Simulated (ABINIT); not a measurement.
ZrO2:

```
Zr O
1.0
     5.26000    0.00000    0.00000
     0.00000    5.06800    0.00000
     0.00000    0.00000    5.07700
Zr O
4 8
Cartesian
  2.7878 3.7148 1.2692
  2.4722 1.3532 3.8077
  0.1578 1.3532 1.2692
  5.1022 3.7148 3.8077
  3.8345 2.3465 2.5385
  1.4255 2.7215 0.0000
  1.2045 2.7215 2.5385
  4.0555 2.3465 0.0000
  4.5289 4.7234 2.0003
  0.7311 0.3446 4.5388
  1.8989 0.3446 2.0003
  3.3611 4.7234 4.5388
```

Measurements of this composition are mostly on another form, of space group No. 14.

| Item | Value |
| --- | --- |
| Program | ABINIT 10.8.3 (patched build) |
| Task | single point |
| Functional | PBE |
| Potentials or basis | JTH PAW PBE v2.0 |
| Cutoff | 626 eV |
| k mesh | 5 × 5 × 5 |
| Occupations | fermi-dirac, width 0.05 eV |
| Spin | no spin polarisation |

On this cell: pressure 5.5 GPa; largest force 0.242 eV/Å; band gap on the k mesh 3.88 eV, indirect (least direct gap 4.07 eV).

The same run follows on a disturbed copy (atoms moved at random, drawn with an rms of 0.05 Å):

```
Zr O
1.0
     5.26000    0.00000    0.00000
     0.00000    5.06800    0.00000
     0.00000    0.00000    5.07700
Zr O
4 8
Cartesian
  2.7838 3.6928 1.2670
  2.4398 1.3536 3.8341
  0.1279 1.2965 1.3039
  5.1464 3.6852 3.8257
  3.8267 2.3988 2.4967
  1.4565 2.7306 0.0136
  1.2308 2.6883 2.5725
  4.0728 2.3805 0.0005
  4.5847 4.7189 2.0415
  0.7470 0.4331 4.5748
  1.8897 0.3415 2.0139
  3.3426 4.7617 4.5261
```

Task: What changes?

Result: The energy moves by +19.4 meV/atom; pressure 6.7 GPa; largest force 1.750 eV/Å; band gap on the k mesh 3.88 eV, indirect (least direct gap 4.12 eV).

Forces in eV/Å, atoms in the order of the input:
```
Zr   0.105  0.799  0.177
Zr   0.900  0.083 -0.351
Zr   0.372  0.740 -0.047
Zr  -0.424  0.748  0.157
O    0.309 -0.609  0.762
O   -0.437  0.457  0.109
O   -0.495  0.290 -0.360
O   -0.026 -0.103 -0.273
O   -0.371 -0.112 -0.115
O   -0.933 -1.423 -0.409
O    0.514 -0.392  0.003
O    0.485 -0.478  0.348
```

Stress tensor (GPa, compression positive):
```
 6.76 -0.18 -0.27
-0.18  7.00 -1.04
-0.27 -1.04  6.47
```

Caveats: an odd mesh through Γ misses points on the zone boundary, where band edges often lie.

Of two timed runs behind this (PBE single point; inputs of 12 atoms), the shorter took 14 min of wall time and the longer 31 min, on one thread of Intel Xeon Platinum 8259CL (Skylake/Cascade Lake). Launch command: `abinit run.abi > log 2>&1`. The hosts were shared with other jobs, which can slow a run.
